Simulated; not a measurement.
Clean, relaxed (101) surface of TaN, space group P-6m2 (No. 187) (top face towards +c; atoms held fixed, by place in the list: 1, 2, 3, 4):

```yaml
crystal:
  lattice:
    - [2.93615, 0.00000, 0.00000]
    - [-1.46808, 3.84536, 0.00000]
    - [0.00000, 0.00000, 23.04037]
  atoms:
    - { symbol: Ta, position: [0.43219, 0.86439, 0.36892] }
    - { symbol: N, position: [0.71863, 0.43727, 0.38272] }
    - { symbol: Ta, position: [0.15083, 0.30165, 0.45171] }
    - { symbol: N, position: [0.43727, 0.87453, 0.46550] }
    - { symbol: Ta, position: [0.87082, 0.74196, 0.53519] }
    - { symbol: N, position: [0.15630, 0.31321, 0.54858] }
    - { symbol: Ta, position: [0.58060, 0.16055, 0.61640] }
    - { symbol: N, position: [0.89293, 0.78571, 0.62780] }
```

All numbers below come from an electronic-structure code, DFT r2SCAN, scalar-relativistic, plane waves, PAW. Settings: cutoff 500 eV, Γ-centred mesh 10×8×1 on the computed 8-atom cell, Gaussian smearing of 0.10 eV; no spin polarisation. A dipole correction removes the field between periodic images along c.

E_ads counts from the clean slab and the free adsorbate (spin-polarised where it has unpaired electrons); negative means bound. With the adsorbate the cell is lengthened along c to keep the vacuum.

Q: O (atom) is put at the hollow (N-N) at (0.39, 0.79) site, one adsorbate per 11.3 Å². What structure does it relax to?

A: E_ads = -5.30 eV. Contacts: O–Ta 1.70 Å.

```yaml
crystal:
  lattice:
    - [2.93615, 0.00000, 0.00000]
    - [-1.46808, 3.84536, 0.00000]
    - [0.00000, 0.00000, 25.04037]
  atoms:
    - { symbol: Ta, position: [0.43219, 0.86439, 0.33945] }
    - { symbol: N, position: [0.71863, 0.43727, 0.35215] }
    - { symbol: Ta, position: [0.15083, 0.30165, 0.41563] }
    - { symbol: N, position: [0.43727, 0.87453, 0.42832] }
    - { symbol: Ta, position: [0.87231, 0.74445, 0.49255] }
    - { symbol: N, position: [0.16337, 0.32653, 0.50300] }
    - { symbol: Ta, position: [0.59117, 0.18215, 0.58298] }
    - { symbol: N, position: [0.89412, 0.78794, 0.57219] }
    - { symbol: O, position: [0.61220, 0.22356, 0.65064] }
```

Each end is the local minimum or symmetric point that its start leads to. The slab is only 6.0 Å thick, so the energies aren't converged with thickness.

For at least one of the starts the bottom face's work function also shifts by over 0.1 eV: the slab is too thin to screen the adsorbate, so the work functions aren't converged with thickness.

The adsorbed runs have no spin polarisation, so weakly bound open-shell ends lie too high.

The reference crystal is a form of TaN, which isn't its usual structure.

Wall times, where recorded: r2SCAN cell relaxation (2 atoms), 22 s on one thread; r2SCAN single point, 4.9 min on 8 threads; r2SCAN relaxation (3 runs, 8 to 9 atoms), 7 to 17 min each on 2 threads. They ran on various AMD EPYC, Arm Neoverse and Intel Xeon processors (where recorded). Launch command of the longest: `dft run input.yaml --threads 2 --pin off --max-ram 5120MiB --backend cpu --events-out ev --progress --plain --runs-dir out`. Each time covers all that its run computed. Some hosts were shared, and the program was a development build.
